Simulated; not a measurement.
## CrB2: the effect of functional

The system is CrB2.

```
Cr B
1.0
     2.97000    0.00000    0.00000
    -1.48500    2.57210    0.00000
     0.00000    0.00000    3.07000
Cr B
1 2
Direct
  0.00000 0.00000 0.00000
  0.66667 0.33333 0.50000
  0.33333 0.66667 0.50000
```

Alike in all runs:

| Item | Value |
| --- | --- |
| Program | unnamed code |
| Potentials or basis | built-in PAW |
| k mesh | 6 × 6 × 5 |
| Occupations | fermi-dirac, width 0.05 eV |
| Spin | collinear spin, ferromagnetic start |
| Starting moments | [3.0, 0.0, 0.0] μB |

```csv
functional,cutoff,pressure (GPa),moment (μB)
LDA,420 eV (not typed: the program's choice for these potentials),-18.0,1.23
PBEsol,420 eV (not typed: the program's choice for these potentials),-10.7,1.29
r2SCAN,500 eV (not typed: the program's choice for these potentials),?,?
HSE06,420 eV (not typed: the program's choice for these potentials),3.5,2.30
PBE0,420 eV (not typed: the program's choice for these potentials),3.1,2.30
r2SCAN0,500 eV (not typed: the program's choice for these potentials),3.1,2.31
```

**Question.** What does the run with functional r2SCAN give?

**Answer.** Pressure -0.9 GPa; moment 1.87 μB.

Caveats: all runs use coarse meshes; a cell with one magnetic atom can't hold antiferromagnetic order, which such compounds often take; the PAW data sets come from PBE, with cores solved anew for the run's functional, which leaves a small shift of forces and pressure; the magnetic or orbital state may not be the lowest (some runs); the thresholds are loose for stress (some runs).

Wall-clock times with 3 atoms in the input: PBEsol band structure, 2.2 s; LDA band structure, 2.6 s; r2SCAN band structure, 4.7 s; r2SCAN0 single point, 42 s; PBE0 single point, 44 s; HSE06 band structure, 3.2 min. They ran on 2 threads of Arm Neoverse V2. Launch command: `dft run input.yaml --threads 2 --pin off --max-ram 5632MiB --backend cpu --events-out ev --progress --plain --runs-dir out`. Each time covers all that its run computed. The hosts were shared with other jobs. The program was a development build.
